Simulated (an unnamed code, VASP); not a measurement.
# Li27HF27 (start site: H_i (bond centre, by F)): VASP beside the unnamed code

Aim: how closely do two programs agree when they are given the same cell, functional and k mesh? Of the first pair: The structure shown is the start of the unnamed-code relaxation below; VASP solves that cell, so the two are compared at the walk's first step.

Calculated with the unnamed code; plane waves, with VASP 6.6.1 beside it; HSE06.

## (1) Starting point

The cell holds 55 atoms: 27 Li, 27 F and 1 H. Its edges and angles: a = 8.499 Å, b = 8.499 Å, c = 8.499 Å, α = 60.0°, β = 60.0°, γ = 60.0°. It derives from LiF (LiF (Fm-3m)). Nearest the centre at fractional (0.417, 0.583, 0.583): Li18 at 0.97 Å, F41 at 1.27 Å, H55 at 1.39 Å, Li24 at 2.16 Å, Li26 at 2.18 Å, F33 at 2.26 Å, F35 at 2.27 Å, Li15 at 2.27 Å. The cell carries charge −1.

As a file:

```
Li F H
1.0
     0.00000    6.00988    6.00988
     6.00988    0.00000    6.00988
     6.00988    6.00988    0.00000
Li F H
27 27 1
Direct
  0.99678 0.99987 0.99832
  0.99687 0.99967 0.33450
  0.99851 0.00224 0.66436
  0.99681 0.33606 0.99815
  0.00143 0.33295 0.33140
  0.00109 0.33329 0.66331
  0.99856 0.66591 0.00063
  0.00116 0.66481 0.33174
  0.99854 0.66599 0.66446
  0.33297 0.99979 0.99831
  0.32987 0.00465 0.33137
  0.32992 0.00474 0.66335
  0.32985 0.33290 0.00310
  0.33104 0.33383 0.33232
  0.33008 0.33310 0.66338
  0.32998 0.66484 0.00314
  0.33017 0.66481 0.33164
  0.33894 0.66476 0.66324
  0.66276 0.00203 0.00034
  0.66201 0.00454 0.33139
  0.66281 0.00202 0.66434
  0.66195 0.33306 0.00283
  0.66230 0.33281 0.33124
  0.66033 0.34424 0.66218
  0.66283 0.66591 0.00038
  0.66053 0.66407 0.34217
  0.66049 0.66459 0.66275
  0.16366 0.16671 0.16518
  0.16246 0.16606 0.50053
  0.16361 0.16679 0.83381
  0.16251 0.50206 0.16448
  0.16246 0.50218 0.50065
  0.16288 0.50013 0.83325
  0.16364 0.83533 0.16526
  0.16294 0.83475 0.49860
  0.16292 0.83479 0.83324
  0.49902 0.16583 0.16415
  0.49916 0.16571 0.50064
  0.49684 0.16607 0.83327
  0.49915 0.50218 0.16411
  0.47980 0.48181 0.48051
  0.47905 0.48198 0.88745
  0.49688 0.83479 0.16454
  0.47904 0.88934 0.48037
  0.49689 0.83474 0.83319
  0.83241 0.16667 0.16510
  0.83185 0.16589 0.49837
  0.83156 0.16621 0.83314
  0.83184 0.49997 0.16431
  0.88477 0.48226 0.48077
  0.83158 0.50010 0.83309
  0.83159 0.83472 0.16461
  0.83163 0.83467 0.49850
  0.83073 0.83396 0.83237
  0.57947 0.58513 0.58298
```

## (2) the unnamed code: relaxation, HSE06

The unnamed code runs on its PAW soft_1 files.

The two programs are compared at the cell with which this relaxation starts, whose forces are those of its first step.

input.yaml reads:

```yaml
crystal:
  checkpoint: "../qm1.relax.run"
  host: checkpoint
total_charge: -1
basis:
  ecutwfc: 420
  xc_grid: 2
hamiltonian:
  xc: hse06
  pseudopotentials: { kind: paw, paw: { folder: soft_1 } }
kpoints:
  mp_grid: { grid: [1, 1, 1] }
scf:
  occupations: { method: fixed }
  max_iter: 100
output:
  forces: true
  charged_corrections:
    epsilon: 2.09
    static_epsilon: 9.46
    defect_position: [0.416667, 0.583333, 0.583333]
relax:
  f_tol: 0.03
  max_steps: 40
  escape_saddle: false
checkpoint:
  read: "../qm1.relax.run"
  write: "../qm1.hrelax.run"
  compress: false
  write_wavefunctions: true
  write_every: 100000
```

Run with:

```console
dft run input.yaml --threads 4 --pin off --max-ram 14131MiB --backend cpu --events-out ev --progress --plain --runs-dir out
```

Numbers of over 12 decimals in the logs are rounded to 6 here.

The program printed:

```text
Warning: checkpoint.read: hamiltonian.xc differs: saved pbesol, current hse06; the SCF iterates under this deck's functional from the saved state
crystal.checkpoint: the structure is that of <dir>, a `relax` run, at its step 13: its result, under pbesol at a charge of -1 e; 55 atoms read, 0 with a starting moment; this deck's functional is hse06; crystal.structure_sha256 for this input is
exact exchange: scf.exx.singularity resolves to wigner_seitz, which cuts the screened interaction at the faces of the exchange supercell's Wigner-Seitz cell, so that each pair interacts once, at the shortest of its separations (the periodic images that this leaves out come, for a point-like exchange hole, to about 0.064 eV on a filled level). The cut falls within the interaction's reach, and what an exchange supercel [...]
Engine: dft, aarch64-unknown-linux-gnu
Pseudopotentials: kind: paw
Pseudopotential: Li, paw, valence charge 3, recommended cutoff 420 eV (normal), soft_1/Li.paw
Pseudopotential: F, paw, valence charge 7, recommended cutoff 420 eV (normal), soft_1/F.paw
Pseudopotential: H, paw, valence charge 1, recommended cutoff 420 eV (normal), soft_1/H.paw
Functional definition: HSE06
  parameter a = 0.25
  parameter omega = 0.11/bohr
  exchange = pbe_x - a*pbe_x_sr(omega) + a*exact_x_sr(omega)
  correlation = pbe_c
davidson cushion auto → on  (no smearing: the cushion is to keep the highest requested band from converging to the state above it; pin scf.eigensolver.cushion to override)
Crystal: 55 atoms, lattice volume = 434.138 Å³
Basis set: ecut = 420 eV, 8441 PW (Γ), exchange–correlation on 120×120×120 points (8 copies of the dense FFT grid, shifted against one another)
Bands: 191, of which v1, the nominal top of the filled ones, is band 136 counted from 1 (135 counted from 0)
Symmetry: 1 space group operations
Space group: P1 (ITA 1), of the structure as read, at distance tolerance 7.6e-5 Å
k-points: 1
Non-local potential: Li, projectors of the file, l = 0: 3, l = 1: 2, l = 2: 1
Non-local potential: F, projectors of the file, l = 0: 2, l = 1: 2, l = 2: 1
Non-local potential: H, projectors of the file, l = 0: 2, l = 1: 1
PAW form: soft (Blöchl's): semilocal exchange-correlation on the pseudo side does not see the compensation charge
PAW frozen core: F, regenerated for the run's functional, and the local potential with it (the file was generated under x = pbe(κ = 0.804, μ = 0.219515), c = pbe(β = 0.066725))
PAW one-centre angular grid: Li, 110 points (default); XC on 160 Gauss nodes
PAW one-centre angular grid: F, 110 points (default); XC on 64 Gauss nodes
PAW one-centre angular grid: H, 110 points (default); XC on 64 Gauss nodes
Initial density: read from a saved state, or passed on in memory by an earlier SCF of this step, an earlier step, the calling program or the single point that the run made first
Initial wavefunctions: pseudopotential atomic-orbital guess
Functional: x = pbe(κ = 0.804, μ = 0.219515), c = pbe(β = 0.066725), warm-up for x = pbe(κ = 0.804, μ = 0.219515) + 0.25 (exact − pbe) at short range (hse, ω = 0.207870 Å⁻¹), c = pbe(β = 0.066725); HSE06 as pw.x's `hse` composes it (authors' and Libxc's form: `xc: wpbeh`)
iter 1 solved again at ethr=2.22e-4 eV; its pass at ethr=1.00e-1 eV (dr2=6.05e-1 eV) is discarded
SCF iter   1: F=—  HF=-27442.101374 eV  |F-HF|=—  |Δ(HF+E_count)|=         —  Δρ=1.54e-2  dr2=6.21e-1  ethr=2.22e-4  ⟨swp⟩=7.0  Hψ=1254  notcnv=0
preconditioner: auto → none  [insulator: Δε(μ)=4.628 eV  Ē_g=20.407 eV  n_scr=112 (ndim 8)  ℏωp=26.3 eV  f_vac=0.000]
SCF iter   2: F=—  HF=-27441.920334 eV  |F-HF|=—  |Δ(HF+E_count)|=   1.81e-1  Δρ=6.01e-3  dr2=7.41e-2  ethr=2.22e-4  ⟨swp⟩=3.0  Hψ=547  notcnv=0
iter 3 solved again at ethr=4.70e-7 eV; its pass at ethr=2.73e-5 eV (dr2=1.28e-3 eV) is discarded
SCF iter   3: F=—  HF=-27441.893703 eV  |F-HF|=—  |Δ(HF+E_count)|=   2.66e-2  Δρ=7.79e-4  dr2=1.30e-3  ethr=4.70e-7  ⟨swp⟩=4.0  Hψ=1002  notcnv=0
[...]
atom  27  Li     0.00041087    -0.00043813    -0.00089259
  atom  28  F     -0.01076441    -0.01412853    -0.01258686
  atom  29  Li    -0.00783383    -0.00809151     0.01778383
  atom  30  F      0.01443135     0.01253728    -0.00677734
  atom  31  Li    -0.02116858     0.00798032    -0.00840140
  atom  32  F     -0.00203627    -0.00204869     0.00062619
  atom  33  Li    -0.00732138     0.01775213    -0.00820342
  atom  34  F      0.01298431    -0.00651466     0.01158622
  atom  35  Li    -0.00774388     0.00634925     0.00672513
  atom  36  F      0.00293525     0.00121481     0.00084807
  atom  37  Li     0.00294719    -0.00002271     0.00021992
  atom  38  F      0.00232205    -0.00304042    -0.00257439
  atom  39  Li     0.00890009    -0.00875947    -0.02145007
  atom  40  F     -0.00150755     0.00051547    -0.00199552
  atom  41  Li     0.00023944    -0.00210817     0.00019442
  atom  42  F     -0.00144381     0.00328017    -0.00149131
  atom  43  Li     0.00839286    -0.02055343    -0.00888858
  atom  44  F     -0.00158619    -0.00196407     0.00046134
  atom  45  Li     0.02067335    -0.00773184    -0.00831266
  atom  46  F     -0.00795849     0.01583771     0.01660843
  atom  47  Li     0.00489154    -0.00385717     0.00536831
  atom  48  F      0.00155115     0.00320458     0.00098272
  atom  49  Li     0.00039350    -0.00009217    -0.00192291
  atom  50  F     -0.00153461    -0.00127080     0.00286610
  atom  51  Li     0.00549663     0.00592227    -0.00478455
  atom  52  F      0.00132676     0.00107396     0.00278207
  atom  53  Li    -0.00556179    -0.00443501    -0.00452280
  atom  54  F      0.00051015     0.00084324     0.00042950
  atom  55  H      0.00174478     0.00121202     0.00154176
  max |Σ_I F_I| component: 9.77e-4 eV/Å
--- Charged-cell corrections in eV (Makov–Payne, q = -1.000 e, ε = 9.460) ---
  F (periodic)     = -27440.850673  (uncorrected; the corrections below are reported, never added to it)
  E_corr1          = +0.290309  (monopole, q²α_M/2εL)
  F Makov-Payne    = -27440.560364  (F + E_corr1; no measured alignment; for a localised charge, not one spread in a band: unchecked)
  no potential alignment in this run, which stands beside a crystal: run the host's input off dft write-host-input, and read the two finished runs by dft place-levels (neither reads a slab, a wire or a sheet, whose cell leaves a vacuum)
--- Band table (eV) ---
  k-point 0: bands = [... 132 lower, -0.1626, -0.1531, -0.1468, 4.7107, 10.9863, 12.3086, 12.3122, 12.3134, ... 33 higher]
  guard bands above this table: 18 of the run's 191 bands. The solve was not asked for them (output.publish_guard_bands: true or output.eigenvalues: true publishes all)
--- Relaxed structure (2 steps of the walk, 2 accepted, 0 SCFs on fresh bases) ---
  F+E_penalty+E_count = -27440.85067334 eV   max|allowed force component| = 2.250e-2 eV/Å
  atoms:
    - { symbol: Li, position: [-0.00321222, -0.0001509, -0.00169098] }
    - { symbol: F, position: [0.163685, 0.166738, 0.165204] }
    - { symbol: Li, position: [-0.00315026, -0.000354494, 0.334609] }
    - { symbol: F, position: [0.162436, 0.166033, 0.500538] }
    - { symbol: Li, position: [-0.00148403, 0.00224662, 0.664334] }
    - { symbol: F, position: [0.163644, 0.166827, 0.833791] }
    - { symbol: Li, position: [-0.00320757, 0.336173, -0.00187551] }
    - { symbol: F, position: [0.162487, 0.502076, 0.164449] }
    - { symbol: Li, position: [0.00146461, 0.332995, 0.331455] }
    - { symbol: F, position: [0.162478, 0.502127, 0.500592] }
    - { symbol: Li, position: [0.00119149, 0.333258, 0.663223] }
    - { symbol: F, position: [0.163012, 0.500184, 0.833129] }
    - { symbol: Li, position: [-0.00143612, 0.665893, 0.000631218] }
    - { symbol: F, position: [0.163675, 0.835308, 0.165291] }
    - { symbol: Li, position: [0.00126091, 0.664719, 0.331710] }
    - { symbol: F, position: [0.163074, 0.834641, 0.498648] }
    - { symbol: Li, position: [-0.00139884, 0.665933, 0.664389] }
    - { symbol: F, position: [0.162978, 0.834738, 0.833188] }
    - { symbol: Li, position: [0.333067, -0.000234789, -0.00171559] }
    - { symbol: F, position: [0.499011, 0.165821, 0.164142] }
    - { symbol: Li, position: [0.329908, 0.00471711, 0.331412] }
    - { symbol: F, position: [0.499079, 0.165750, 0.500569] }
    - { symbol: Li, position: [0.329893, 0.00484131, 0.663254] }
    - { symbol: F, position: [0.496874, 0.166188, 0.833178] }
    - { symbol: Li, position: [0.329894, 0.332943, 0.00315348] }
    - { symbol: F, position: [0.499073, 0.502121, 0.164146] }
    - { symbol: Li, position: [0.330970, 0.333804, 0.332296] }
    - { symbol: F, position: [0.479700, 0.481743, 0.480438] }
    - { symbol: Li, position: [0.330123, 0.333143, 0.663219] }
    - { symbol: F, position: [0.478907, 0.481840, 0.887977] }
    - { symbol: Li, position: [0.329951, 0.664751, 0.00323085] }
    - { symbol: F, position: [0.496922, 0.834695, 0.164668] }
    - { symbol: Li, position: [0.330203, 0.664652, 0.331687] }
    - { symbol: F, position: [0.478887, 0.889880, 0.480226] }
    - { symbol: Li, position: [0.339454, 0.664633, 0.663100] }
    - { symbol: F, position: [0.496906, 0.834678, 0.833123] }
    - { symbol: Li, position: [0.662726, 0.0020501, 0.000353922] }
    - { symbol: F, position: [0.832377, 0.166713, 0.165136] }
    - { symbol: Li, position: [0.661904, 0.00465234, 0.331370] }
    - { symbol: F, position: [0.831747, 0.166009, 0.498413] }
    - { symbol: Li, position: [0.662734, 0.00208131, 0.664273] }
    - { symbol: F, position: [0.831553, 0.166223, 0.833125] }
    - { symbol: Li, position: [0.661855, 0.333031, 0.00293624] }
    - { symbol: F, position: [0.831720, 0.500022, 0.164439] }
    - { symbol: Li, position: [0.662109, 0.332867, 0.331307] }
    - { symbol: F, position: [0.885266, 0.482140, 0.480641] }
    - { symbol: Li, position: [0.660254, 0.344623, 0.662105] }
    - { symbol: F, position: [0.831516, 0.500127, 0.833028] }
    - { symbol: Li, position: [0.662754, 0.665848, 0.000439924] }
    - { symbol: F, position: [0.831570, 0.834700, 0.164629] }
    - { symbol: Li, position: [0.660446, 0.663981, 0.342600] }
    - { symbol: F, position: [0.831558, 0.834605, 0.498530] }
    - { symbol: Li, position: [0.660332, 0.664430, 0.662586] }
    - { symbol: F, position: [0.830689, 0.833942, 0.832350] }
    - { symbol: H, position: [0.579515, 0.584889, 0.582821] }
```

Elapsed: 40 s, on 4 threads of Arm Neoverse V2, shared host; peak memory 0.96 GiB.

The column dr2 measures how far the density is from self-consistency, as an energy; F and HF (Harris–Foulkes) agree once it is small.

## (3) VASP: single point, HSE06, start cell, pair 1

The same cell, functional and mesh now go to VASP, with its own data sets.

Lines of VASP's logs that name or quote its potential files are left out.

The run reads the wave functions of an earlier VASP run, which isn't shown here.

INCAR reads:

```
SYSTEM = Li27HF27
PREC = Accurate
ENCUT = 650
EDIFF = 1E-06
NELM = 100
ISMEAR = 0
SIGMA = 0.01
LREAL = Auto
ALGO = Normal
LHFCALC = .TRUE.
AEXX = 0.25
GGA = PE
HFSCREEN = 0.208
LASPH = .TRUE.
NELECT = 272
NBANDS = 174
PRECFOCK = Fast
LORBIT = 11
LWAVE = .FALSE.
LCHARG = .FALSE.
ISIF = 2
```

POSCAR reads:

```
Li27HF27
1.0
    0.0000000000      6.0098815534      6.0098815534
    6.0098815534      0.0000000000      6.0098815534
    6.0098815534      6.0098815534      0.0000000000
Li F H
27 27 1
Direct
    0.9967773075      0.9998683834      0.9983224295
    0.9968734825      0.9996688787      0.3344964426
    0.9985097044      0.0022415583      0.6643632598
    0.9968113348      0.3360582870      0.9981487988
    0.0014252361      0.3329450809      0.3313992934
    0.0010870431      0.3332882657      0.6633134055
    0.9985641980      0.6659104617      0.0006322920
    0.0011638333      0.6648056978      0.3317364048
    0.9985406534      0.6659895814      0.6644567725
    0.3329692078      0.9997857695      0.9983053743
    0.3298723914      0.0046543347      0.3313699251
    0.3299232243      0.0047391117      0.6633461017
    0.3298505108      0.3328991565      0.0030996451
    0.3310443779      0.3338277938      0.3323234380
    0.3300847084      0.3330964150      0.6633801290
    0.3299797146      0.6648382276      0.0031370003
    0.3301696518      0.6648071954      0.3316407291
    0.3389427033      0.6647602726      0.6632382793
    0.6627635611      0.0020327356      0.0003395242
    0.6620058090      0.0045445987      0.3313908073
    0.6628118149      0.0020187586      0.6643394657
    0.6619509827      0.3330581447      0.0028306714
    0.6622982441      0.3328072246      0.3312396396
    0.6603267410      0.3442356528      0.6621796893
    0.6628309501      0.6659052203      0.0003831190
    0.6605341494      0.6640691609      0.3421716355
    0.6604879755      0.6645915505      0.6627494177
    0.1636621273      0.1667062805      0.1651761339
    0.1624571119      0.1660590132      0.5005303305
    0.1636143726      0.1667934702      0.8338119405
    0.1625138518      0.5020596451      0.1644817774
    0.1624555312      0.5021801966      0.5006517139
    0.1628754230      0.5001259964      0.8332453736
    0.1636421602      0.8353324363      0.1652584982
    0.1629352411      0.8347528076      0.4986010911
    0.1629245088      0.8347891644      0.8332418793
    0.4990245604      0.1658259803      0.1641469123
    0.4991647462      0.1657080911      0.5006384857
    0.4968379116      0.1660749869      0.8332709980
    0.4991528491      0.5021838572      0.1641104723
    0.4797988903      0.4818069165      0.4805120491
    0.4790481267      0.4819812960      0.8874501856
    0.4968827544      0.8347947385      0.1645445906
    0.4790380600      0.8893394907      0.4803728617
    0.4968896597      0.8347420753      0.8331866370
    0.8324123289      0.1666675942      0.1650995101
    0.8318547472      0.1658915390      0.4983674759
    0.8315629777      0.1662130927      0.8331350552
    0.8318355288      0.4999699201      0.1643143864
    0.8847660229      0.4822647459      0.4807658810
    0.8315799497      0.5001020358      0.8330873006
    0.8315940931      0.8347181147      0.1646065719
    0.8316260405      0.8346673650      0.4985046666
    0.8307253572      0.8339601963      0.8323726442
    0.5794684919      0.5851263405      0.5829820386
```

KPOINTS reads:

```
Automatic mesh
0
Gamma
1 1 1
0 0 0
```

Potentials, in the order of the species: Li_sv, F and H (PBE family, release 64).

Run with:

```console
export OMP_NUM_THREADS=3
mpirun -np 1 vasp_gam
```

The program printed:

```text
[banner, memory and clock lines left out]
running    1 mpi-ranks, on    1 nodes
[...]
Offloading initialized ...    1 GPUs detected
[...]
LDA part: xc-table for (Slater+PW92), standard interpolation
 found WAVECAR, reading the header
 POSCAR, INCAR and KPOINTS ok, starting setup
[...]
reading WAVECAR
 the WAVECAR file was read successfully
 initial charge from wavefunction
 entering main loop
       N       E                     dE             d eps       ncg     rms          rms(c)
DAV:   1    -0.303777486622E+03   -0.30378E+03   -0.45302E+00   360   0.853E+00    0.155E+00
DAV:   2    -0.303816274049E+03   -0.38787E-01   -0.49351E-01   488   0.187E+00    0.970E-01
DAV:   3    -0.303801954352E+03    0.14320E-01   -0.37422E-02   440   0.582E-01    0.620E-01
DAV:   4    -0.303799339375E+03    0.26150E-02   -0.44777E-03   464   0.163E-01    0.406E-01
[...]
DAV:   8    -0.303797478242E+03    0.33042E-04   -0.20625E-05   456   0.164E-02    0.450E-02
DAV:   9    -0.303797471176E+03    0.70665E-05   -0.72525E-06   376   0.106E-02    0.271E-02
DAV:  10    -0.303797470827E+03    0.34877E-06   -0.27824E-06   264   0.689E-03
   1 F= -.30379747E+03 E0= -.30379747E+03  d E =-.584258-132
```

From OUTCAR (step 3):

```text
  Total       14.7191827     14.6885093     14.7088459      0.1052055      0.0237514      0.1380129
  in kB       54.3208485     54.2076489     54.2827007      0.3882589      0.0876541      0.5093338
  external PRESSURE =      54.2703994 kB  Pullay stress =       0.0000000 kB

 POSITION                                       TOTAL-FORCE (eV/Angst)
 -----------------------------------------------------------------------------------
     12.00889     11.99031     11.99960         0.001567      0.000239      0.001881
      8.01818      8.00138     11.99898        -0.002469      0.002396      0.001972
      4.00622      9.99367      6.01440         0.000417      0.000995     -0.000052
      8.01843     11.98947      8.01039        -0.003150      0.002747     -0.000690
      3.99263      2.00024      2.00953         0.018989      0.005216      0.000487
      5.98946      3.99297      2.00956        -0.002513     -0.005596      0.001453
      4.00584      6.00505     10.00330         0.000842      0.003904      0.003736
      5.98910      2.00069      4.00240        -0.000454      0.003686     -0.008151
      7.99583      9.99442     10.00363        -0.000252      0.001898      0.003394
     12.00829      8.00080      8.00970         0.004694      0.000912      0.000454
      2.01947      3.97399      2.01047         0.002720      0.009967      0.002305
      4.01511      5.96943      2.01128        -0.015095     -0.005829      0.002071
      2.01931      2.00099      3.98305         0.000852      0.005332      0.014045
      4.00349      3.98676      3.99580         0.002141     -0.000054      0.000845
[...]
-----------------------------------------------------------------------------------
    total drift:                                0.000393      0.033003      0.016441

  FREE ENERGIE OF THE ION-ELECTRON SYSTEM (eV)
  ---------------------------------------------------
  free  energy   TOTEN  =      -303.7974708269 eV

  energy  without entropy=     -303.7974708269  energy(sigma->0) =     -303.79747083

[... 3 further parts left out ...]
[key lines of the parts left out:]
E-fermi :   2.8884
```

The run ends at a pressure of 5.43 GPa, with forces up to 0.039 eV/Å.

## (4) Side by side

Known differences besides the potentials themselves: exact exchange at q = 0 is treated differently, which shows on coarse meshes; VASP keeps PBE cores, the unnamed code makes them for the functional; fixed occupations in the unnamed code, narrow Gaussian smearing in VASP; the cutoff is 420 eV in the unnamed code and 650 eV in VASP (PREC = Accurate, projectors in real space); VASP takes a coarser grid for exact exchange (PRECFOCK = Fast). Total energies have different zeros and are not compared.

The largest component of a force difference here is 23 meV/Å. The cell carries a charge of -1 e against a uniform background, so its pressure also hangs on how the neutralising background is counted, and in a defect's cell a gap may be the spacing between its levels.

## (5) the unnamed code: relaxation, HSE06

This run makes the geometry at which the two programs are then compared.

The structure compared here is the end of the unnamed-code relaxation.

This is the run of step 2 again, met here at its other cell.

(Part 1 of 2 ends here.)

[Lines on the potential files, build, host, timing and source positions are cut from VASP's logs without a mark.]

[Logs are printed without paths, hosts, clocks, repeated set-up lines and the standing remarks that a program may print on its own settings, such as how far it seeks lower states.]

[Hosts, paths, dates, database ids (printed as entryN), source tags and the programs' standing remarks are cut or masked in the printed files.]

[VASP runs that did not converge can be left out without a line of their own.]
